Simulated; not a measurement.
SbAs:

```
Sb As
1.0
     4.29540    0.00000    0.00000
     2.40913    3.55621    0.00000
     2.40913    1.27785    3.31869
Sb As
1 1
Direct
  0.50000 0.50000 0.50000
  0.00000 0.00000 0.00000
```

Measurements of this composition are mostly on another form, of space group No. 160.

The cell isn't the ideal one: the cell as VASP's run set it.

Base run:

```yaml
Program: unnamed code
Functional: PBE
Potentials_or_basis: all-electron LAPW, scalar-relativistic
Cutoff: 205 eV (chosen from the basis error)
Basis_error_allowed: 0.001 eV/atom
k_mesh: 8 × 8 × 8
Occupations: gaussian, width 0.02 eV
Spin: no spin polarisation
```

Its results: band gap on the k mesh none (metal or under the smearing width); pressure -1.3 GPa.

The run is repeated on the same cell with these changes: functional from PBE to PBEsol; occupations from gaussian, width 0.02 eV to gaussian, width 0.1 eV. What comes out?

Band gap on the k mesh none (metal or under the smearing width); pressure -4.2 GPa.

Wall-clock times with 2 atoms in the input: PBE single point, 12 s; PBEsol single point, 12 s. They ran on one thread of Arm Neoverse V2. The times give a sense of scale, and aren't a controlled comparison. The hosts were shared with other jobs. The unnamed code was a development build.
